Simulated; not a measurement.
Runs of the program on SnS2 (Berndtite-2T). The structure is trigonal, space group P-3m1 (No. 164). The conventional cell has a = 3.639 Å, b = 3.639 Å, c = 5.868 Å, α = 90.00°, β = 90.00°, γ = 120.00°. Sn (site symmetry -3m) is surrounded by 6 S at 2.56 Å. S (site symmetry 3m) is surrounded by 3 Sn at 2.56 Å.

| task | level | potentials or basis | cell | k mesh | cutoff (eV) | smearing | points for each segment of the path | gap on the mesh (eV) | pressure (GPa) | relaxed volume (Å³/atom) | largest force (eV/Å) |
| --- | --- | --- | --- | --- | --- | --- | --- | --- | --- | --- | --- |
| relaxation of cell and atoms | RPBE | built-in PAW | relaxed | 8 × 8 × 5 | 420 | fermi-dirac 0.05 eV | - | (c) | 0.0 | (d) | - |
| relaxation of cell and atoms | LDA | built-in PAW | relaxed | 8 × 8 × 5 | 420 | fermi-dirac 0.05 eV | - | 1.16 | 0.0 | 21.72 | - |
| band structure | exchange-only PBE | built-in PAW | as given | 8 × 8 × 5 | 420 | fermi-dirac 0.05 eV | 14 | 1.48 | 15.3 | - | 0.98 |
| phonons | PBE | built-in PAW | as given | 7 × 7 × 4 | 420 | fixed | - | 1.46 | - | - | - |
| single point | PBE | built-in PAW | as given | 8 × 8 × 5 | 500 | fermi-dirac 0.05 eV | - | 1.46 | (b) | - | 0.25 |
| relaxation of cell and atoms | BLYP+D3(BJ) | built-in PAW | relaxed | 8 × 8 × 5 | 420 | fermi-dirac 0.05 eV | - | (a) | 0.0 | 22.17 | - |

Alike in all rows: no spin polarisation.

Estimate the missing entries.

(a) 0.95; (b) 4.3; (c) 1.62; (d) 31.06.

Caveats: spin-orbit coupling is left out, which moves the levels of the heavy elements; odd divisions of the mesh miss points on the zone boundary, where band edges often lie, so the gap on the mesh can be too wide (some runs); the PAW data sets come from PBE, with cores solved anew for the run's functional, which leaves a small shift of forces and pressure (some runs); the plane-wave basis is chosen anew once the cell has moved, so the energies of steps on either side of that aren't comparable (some runs); this functional lacks dispersion, which binds the layers, so the pressure and a relaxed spacing across them are unreliable (some runs); the volume moved by over 15 % (some runs); this functional lacks dispersion, which binds the layers, so the pressure and a relaxed spacing across them are unreliable, and here the layers came unbound (some runs).

A k mesh can miss the band edges, and the runs leave out spin-orbit coupling on Sn.

Run times: 6 timed runs behind this took 1.9 to 53 s of wall time each (median 5.9 s), on 2 threads of Intel Xeon at 2.6 GHz (Ice Lake). Among them: PBE single point (3 atoms), 1.9 s; LDA cell relaxation (3 atoms), 5.7 s; BLYP+D3(BJ) cell relaxation (3 atoms), 6 s; RPBE cell relaxation (3 atoms), 16 s; PBE phonon run, 53 s. Launch command: `dft run input.yaml --threads 2 --pin off --max-ram 5120MiB --backend cpu --events-out ev --progress --plain --runs-dir out`. The times give a sense of scale, and aren't a controlled comparison. The hosts were shared, and the program was a development build.
